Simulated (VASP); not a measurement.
TiMo: equation of state with PBEsol

The system is TiMo.

```
Mo Ti
1.0
     1.55971   -2.32531    0.00000
     1.55971    2.32531    0.00000
     0.00000    0.00000    4.23864
Mo Ti
1 1
Direct
  0.00000 0.00000 0.00000
  0.50000 0.50000 0.50000
```

The cell comes from a database or a generator and needn't be the stable form of this composition.

```
Program                : VASP 6.6.1
Task                   : equation of state
Functional             : PBEsol
Potentials or basis    : VASP PAW PBE potentials, release 64 (Mo_sv, Ti_sv)
Cutoff                 : 520 eV
k mesh                 : 8 × 8 × 6
Occupations            : fermi-dirac, width 0.05 eV
Spin                   : no spin polarisation
Ladder                 : gaps
Further INCAR settings : ALGO = Fast; EDIFF = 1e-07
```

| Property | Result |
| --- | --- |
| Equilibrium volume | 15.39 Å³/atom |
| Bulk modulus at fixed shape and positions | 190 GPa |
| Pressure derivative of the bulk modulus | 3.9 (rough: it moves with the points fitted) |

Energy against volume, from the lowest point:
| volume (Å³/atom) | energy (meV/atom) |
| --- | --- |
| 14.758 | 16.35 |
| 15.065 | 4.13 |
| 15.373 | 0.00 |
| 15.680 | 3.20 |
| 15.988 | 13.06 |

All runs of the series together: 5.1 min on 1 thread of Intel(R) Xeon(R) Platinum 8488C (Sapphire Rapids), on a shared host.

Caveat: the cell was scaled at fixed shape and fractional positions, which overstates the stiffness of a crystal with free parameters, most of all of layers and chains; the PAW data sets were made with another functional, which shifts forces and pressure a little.
